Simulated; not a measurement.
**AlPt3: equation of state with LDA**

Crystal: AlPt3.

```xyz
4
Lattice="3.8899 0.0000 0.0000 0.0000 3.8899 0.0000 0.0000 0.0000 3.8899" Properties=species:S:1:pos:R:3 pbc="T T T"
Pt    1.9450    0.0000    1.9450
Pt    1.9450    1.9450    0.0000
Pt    0.0000    1.9450    1.9450
Al    0.0000    0.0000    0.0000
```

The cell comes from a database or a generator and needn't be the stable form of this composition.

| Quantity | Value |
| --- | --- |
| Program | unnamed code |
| Task | equation of state |
| Functional | LDA |
| Potentials or basis | all-electron LAPW, scalar-relativistic |
| Basis error allowed | 0.002 eV/atom |
| k mesh | 7 × 7 × 7 |
| Occupations | fermi-dirac, width 0.05 eV |
| Spin | no spin polarisation |

* Equilibrium volume: 14.26 Å³/atom
* Bulk modulus: 268 GPa
* Pressure derivative of the bulk modulus: 5.1

Energy against volume, from the lowest point:
```csv
volume (Å³/atom),energy (meV/atom)
13.832,10.39
14.127,0.00
14.421,0.37
14.715,10.26
15.009,28.52
15.304,54.14
15.598,86.27
```

All runs of the series together: 73 s on 2 threads of Intel(R) Xeon(R) 6975P-C (Granite Rapids), with other jobs on the host.

The run has no spin-orbit coupling, so splittings on Pt are missing.
